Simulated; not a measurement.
Kick test of a cell of TiRu

It was relaxed at this level from a cell as deposited in COD.

Method: DFT PBE, scalar-relativistic, plane waves, PAW. Settings: cutoff 420 eV, Γ-centred mesh 18×18×18 on the computed 2-atom cell, Gaussian smearing of 0.10 eV; no spin polarisation.

The cell below (2 atoms, space group Pm-3m (No. 221)) is relaxed within its symmetry.

```yaml
crystal:
  lattice:
    - [3.08129, 0.00000, 0.00000]
    - [0.00000, 3.08129, 0.00000]
    - [0.00000, 0.00000, 3.08129]
  atoms:
    - { symbol: Ti, position: [0.50000, 0.50000, 0.50000] }
    - { symbol: Ru, position: [0.00000, 0.00000, 0.00000] }
```

For the test a repeat of it with 8 atoms (edges 3.08, 6.16, 6.16 Å) was strained at random (σ = 1.5 % a component), the atoms were moved at random (σ = 0.15 Å), and all was relaxed again on a coarse 8×4×4 mesh (in the run’s order of axes) with 0.20 eV smearing, with no symmetry imposed.

Q: What happens?

A: It returns, within 1 meV/atom of the unmoved cell on that mesh and with the same symmetry when read at 0.1 Å. So it is stable against the distortions that fit this cell and that this random move excites. Modes that don't fit the cell aren't tested.

Wall times, where recorded: PBE single point (8 atoms), 21 s; PBE cell relaxation (2 runs, 2 to 8 atoms), 52 s to 8.2 min each. They ran on one thread of AMD EPYC (Zen 3). Each time covers all that its run computed. The hosts were shared, and the program was a development build.
